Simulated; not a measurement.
# SrNbO3 (Pm-3m): band structure with PBEsol

Aim: the band structure of SrNbO3 with PBEsol.

Program: an electronic-structure code. These are calculated values, not measurements. Logs are shortened: lines on timing, memory, paths and dates and some standing lists are left out, and cuts for length are marked.

## 1. The structure

It takes space group Pm-3m (No. 221, cubic). Conventional cell: a = 4.070 Å, b = 4.070 Å, c = 4.070 Å, α = 90.00°, β = 90.00°, γ = 90.00°. Nb (site symmetry m-3m) is surrounded by 6 O at 2.03 Å. Around Sr (site symmetry m-3m) lie 12 O at 2.88 Å. O (site symmetry 4/mmm) has 2 Nb at 2.03 Å as nearest neighbours.

The cell comes from a database or a generator and needn't be the stable form of this composition.

## 2. Band structure, PBEsol

Contents of input.yaml:

```yaml
crystal:
  lattice:
    - [4.0696897567, 0.0, 0.0]
    - [0.0, 4.0696897567, 0.0]
    - [0.0, 0.0, 4.0696897567]
  atoms:
    - { symbol: Nb, position: [0.0, 0.0, 0.0] }
    - { symbol: Sr, position: [0.5, 0.5, 0.5] }
    - { symbol: O, position: [0.5, 0.0, 0.0] }
    - { symbol: O, position: [0.0, 0.0, 0.5] }
    - { symbol: O, position: [0.0, 0.5, 0.0] }
hamiltonian:
  xc: pbesol
  pseudopotentials: { kind: paw }
kpoints:
  mp_grid: { grid: [7, 7, 7] }
  band_path:
    path:
      - [[0.0, 0.0, 0.0], [0.0, 0.5, 0.0], [0.5, 0.5, 0.0], [0.0, 0.0, 0.0], [0.5, 0.5, 0.5], [0.0, 0.5, 0.0]]
      - [[0.5, 0.5, 0.0], [0.5, 0.5, 0.5]]
    npoints: 14
scf:
  occupations: { method: fermi_dirac, width: 0.05 }
  n_extra_bands: 12
output:
  forces: true
  stress: true
  eigenvalues: true
  fatbands: true
```

Potentials or basis: built-in PAW.

The run is started by

```console
dft run input.yaml --threads 2 --pin off --max-ram 5632MiB --backend cpu --events-out ev --progress --plain --runs-dir out
```

Standard output:

```text
Warning: RAYON_NUM_THREADS=2 ignored (pool sized by the plan → 2); use --threads N
scf.n_extra_bands = 12 over 21 filled bands (N_el = 41.0): the run solves 33 bands
Engine: dft, aarch64-unknown-linux-gnu
Pseudopotentials: kind: paw
Pseudopotential: Nb, paw, valence charge 13, recommended cutoff 420 eV (normal), Nb.paw
Pseudopotential: Sr, paw, valence charge 10, recommended cutoff 420 eV (normal), Sr.paw
Pseudopotential: O, paw, valence charge 6, recommended cutoff 420 eV (normal), O.paw
Functional definition: PBEsol
  exchange = pbesol_x
  correlation = pbesol_c
Crystal: 5 atoms, lattice volume = 67.404 Å³
Basis set: ecut = 420 eV, 1357 PW (Γ), exchange–correlation on 60×60×60 points (8 copies of the dense FFT grid, shifted against one another)
Bands: 33, of which v1, the nominal top of the filled ones, is band 21 counted from 1 (20 counted from 0)
Symmetry: 48 space group operations
Space group: Pm-3m (ITA 221), of the structure as read, at distance tolerance 4.1e-5 Å
k-points: 20 of 343
Non-local potential: Nb, projectors of the file, l = 0: 3, l = 1: 2, l = 2: 2, l = 3: 1
Non-local potential: Sr, projectors of the file, l = 0: 3, l = 1: 2, l = 2: 2
Non-local potential: O, projectors of the file, l = 0: 2, l = 1: 2, l = 2: 1
PAW form: soft (Blöchl's): semilocal exchange-correlation on the pseudo side does not see the compensation charge
PAW frozen core: Nb, regenerated for the run's functional, and the local potential with it (the file was generated under x = pbe(κ = 0.804, μ = 0.2195149727645171), c = pbe(β = 0.06672455060314922))
PAW frozen core: Sr, regenerated for the run's functional, and the local potential with it (the file was generated under x = pbe(κ = 0.804, μ = 0.2195149727645171), c = pbe(β = 0.06672455060314922))
PAW frozen core: O, regenerated for the run's functional, and the local potential with it (the file was generated under x = pbe(κ = 0.804, μ = 0.2195149727645171), c = pbe(β = 0.06672455060314922))
PAW one-centre angular grid: Nb, 590 points (default); XC on 64 Gauss nodes
PAW one-centre angular grid: Sr, 110 points (default); XC on 64 Gauss nodes
PAW one-centre angular grid: O, 110 points (default); XC on 64 Gauss nodes
Initial density: superposition of atomic densities (neutral atoms: chi_scale 0, normalization atom), corrected by the library's trained network
Initial wavefunctions: pseudopotential atomic-orbital guess
Functional: x = pbesol(κ = 0.804, μ = 0.12345679012345678), c = pbesol(β = 0.046)
SCF iter   1: F=—  HF=-9677.170397 eV  |F-HF|=—  |Δ(HF+E_count)|=         —  Δρ=1.57e-2  dr2=1.38e-1  ethr=1.77e-3  ⟨swp⟩=7.8  Hψ=3599  notcnv=0  defer=16
preconditioner: auto → Kerker (q_TF=auto, 2.511 Å⁻¹)  [metal: Δε(μ)=0.093 eV  Ē_g=15.314 eV  σ=0.050 eV  W_gap=0.39  n_scr=18 (ndim 8)  ℏωp=25.2 eV  f_vac=0.003  D(μ)=1.15/eV (n_scr^D=6)]
SCF iter   2: F=—  HF=-9677.142455 eV  |F-HF|=—  |Δ(HF+E_count)|=   2.79e-2  Δρ=8.08e-3  dr2=4.43e-2  ethr=3.36e-4  ⟨swp⟩=1.9  Hψ=1023  notcnv=0  defer=59
SCF iter   3: F=—  HF=-9677.132209 eV  |F-HF|=—  |Δ(HF+E_count)|=   1.02e-2  Δρ=1.87e-3  dr2=9.21e-4  ethr=1.08e-4  ⟨swp⟩=2.0  Hψ=968  notcnv=0  defer=60
SCF iter   4: F=—  HF=-9677.132063 eV  |F-HF|=—  |Δ(HF+E_count)|=   1.45e-4  Δρ=6.43e-4  dr2=3.85e-4  ethr=2.25e-6  ⟨swp⟩=2.0  Hψ=913  notcnv=0  defer=60
SCF iter   5: F=—  HF=-9677.131995 eV  |F-HF|=—  |Δ(HF+E_count)|=   6.87e-5  Δρ=2.81e-4  dr2=8.62e-5  ethr=9.40e-7  ⟨swp⟩=1.1  Hψ=627  notcnv=0  defer=60
SCF iter   6: F=—  HF=-9677.132028 eV  |F-HF|=—  |Δ(HF+E_count)|=   3.34e-5  Δρ=8.25e-5  dr2=9.01e-6  ethr=2.10e-7  ⟨swp⟩=2.2  Hψ=772  notcnv=0  defer=60
SCF iter   7: F=-9677.132025 eV  HF=-9677.132025 eV  |F-HF|=5.49e-8  |Δ(HF+E_count)|=   3.24e-6  Δρ=1.11e-5  dr2=8.77e-8  ethr=2.44e-10  ⟨swp⟩=10.2  Hψ=3849  notcnv=0
SCF 1 converged in 7 iterations: F = -9677.132025 eV  dr2 = 8.77e-8
NSCF: frozen V_eff on 86 k-points
SCF converged after 7 iterations
Free energy (F): -9677.132025 eV
Harris-Foulkes:  -9677.132025 eV  (|F-HF|=5.49e-8)
Internal energy: -9677.122971 eV  (E = F + TS)
E sigma→0 (E₀):  -9677.127498 eV
Entropy (-TS):   -0.009054 eV (-1.811 meV/atom)
Fermi energy:    12.874991 eV
--- Per-component energies (eV) ---
  E_band       = -182.685863
  E_kinetic    = 1162.827210
  E_local      = -2477.058645  (includes V_loc(G=0)·N_el)
  E_nonlocal   = 465.697081
  E_hartree    = 788.525622
  E_xc         = -565.620637
  E_vxc        = -655.752032  (∫ρ·V_xc dr)
  E_paw        = -6117.657748  (= ΣΔE_a)
  E_vpaw       = -255.469654  (= ΣTr[D̂ρ^β])
  E_aug_tail   = 0.007350  (compensation charges beyond the density's cutoff)
  E_ewald      = -2934.272123
  E_core_change = 0.428920  (= ΣΔE_core)
  E_smearing   = -0.009054  (= −TS)
  E_closure    = 0.000000  (closes the sum)
  Σ components = -9677.132025   (vs F -9677.132025, Δ=0.00e0)
--- Forces (eV/Å), atoms counted from 1 ---
  atom   1  Nb    -0.00000000     0.00000000     0.00000000
  atom   2  Sr     0.00000000    -0.00000000    -0.00000000
  atom   3  O     -0.00000000    -0.00000000    -0.00000000
  atom   4  O      0.00000000     0.00000000     0.00000000
  atom   5  O      0.00000000    -0.00000000    -0.00000000
  max |Σ_I F_I| component: 1.72e-29 eV/Å
--- Stress (GPa, compression-positive) ---
       -6.761570       0.000000       0.000000
        0.000000      -6.761570       0.000000
        0.000000       0.000000      -6.761570
  P = ⅓ Tr σ = -6.7616 GPa (-67.616 kbar)
--- Band table (eV; the first three rows and the last of 20) ---
  k-point 0: bands = ["-43.6135", "-23.3696", "-19.8264", "-19.8264", "-19.8264", "-7.3835", "-6.8399", "-6.8399", "-5.3583", "-5.3583", "-5.3583", "7.3024", "7.3024", "7.3024", "8.3768", "8.3768", "8.3768", "9.0126", "9.0126", "9.0126", "11.7907", "11.7907", "11.7907", "14.4552", "14.6911", "14.6911", "15.7890", "15.7890", "17.8612", "17.8612", "17.8612", "24.5519", "24.5519"]
  k-point 1: bands = ["-43.6131", "-23.3678", "-19.8521", "-19.8254", "-19.8254", "-7.3914", "-6.8348", "-6.7537", "-5.3538", "-5.3538", "-5.2630", "6.9806", "7.2650", "7.2650", "8.1268", "8.1268", "8.2355", "8.3988", "8.9339", "8.9339", "11.8384", "12.3090", "12.3090", "14.8610", "14.9952", "15.0000", "15.7938", "16.5098", "17.7021", "17.9664", "17.9664", "23.6059", "24.6053"]
  k-point 2: bands = ["-43.6123", "-23.3638", "-19.9090", "-19.8232", "-19.8232", "-7.4962", "-6.8234", "-6.4217", "-5.3437", "-5.3437", "-5.0754", "6.0510", "7.1827", "7.1827", "7.5847", "7.6545", "7.6545", "7.9476", "8.8470", "8.8470", "11.9519", "13.3581", "13.3581", "15.5542", "15.6527", "15.8324", "16.0419", "17.3532", "17.8309", "18.1421", "18.1421", "22.4154", "24.5135"]
  k-point 19: bands = ["-43.6081", "-23.3371", "-19.9489", "-19.9486", "-19.9486", "-6.2147", "-6.0928", "-6.0928", "-5.4866", "-5.4866", "-5.3786", "5.1391", "5.1391", "5.4798", "5.7152", "5.7999", "5.7999", "9.3109", "9.3109", "9.3829", "15.1960", "15.3143", "15.3143", "16.1947", "16.1947", "16.3141", "18.4784", "18.4784", "18.4986", "20.6238", "20.6238", "22.0877", "22.4514"]
```

Run time: 9.3 s. Hardware: 2 threads of Arm Neoverse N1, shared host; peak memory 0.36 GiB.

What came out:

```
Free energy            : -9677.1320 eV
Pressure               : -6.8 GPa
Band gap on the k mesh : none (metal or under the smearing width)
```

Levels at the corners of the path, in eV from the Fermi level:
```tsv
point	band 16	band 17	band 18	band 19	band 20	band 21	band 22	band 23	band 24	band 25
Γ	-4.50	-4.50	-3.86	-3.86	-3.86	-1.08	-1.08	-1.08	1.58	1.82
X	-5.60	-5.60	-5.16	-4.08	-4.08	-0.81	1.46	1.46	2.91	3.37
M	-6.13	-4.90	-4.90	-4.59	-3.50	1.50	1.50	2.35	3.34	4.47
Γ	-4.50	-4.50	-3.86	-3.86	-3.86	-1.08	-1.08	-1.08	1.58	1.82
R	-7.14	-7.14	-3.43	-3.43	-3.43	2.67	2.67	2.67	3.03	3.03
X	-5.60	-5.60	-5.16	-4.08	-4.08	-0.81	1.46	1.46	2.91	3.37
M	-6.13	-4.90	-4.90	-4.59	-3.50	1.50	1.50	2.35	3.34	4.47
R	-7.14	-7.14	-3.43	-3.43	-3.43	2.67	2.67	2.67	3.03	3.03
```

Caveat: the pressure holds a Pulay correction of +0.5 GPa for the finite cutoff; an odd number of electrons without spin polarisation forces a metal; a magnetic or distorted state may lie lower; the PAW data sets come from PBE, with cores solved anew for the run's functional, which leaves a small shift of forces and pressure.

## 3. The reference run

An earlier run on the cell as given: functional PBEsol; potentials or basis built-in PAW; cutoff 420 eV (not typed: the program's choice for these potentials); k mesh 7 × 7 × 7; occupations fermi-dirac, width 0.05 eV; no spin polarisation.

* Pressure: -6.8 GPa
* Band gap on the k mesh: none (metal or under the smearing width)
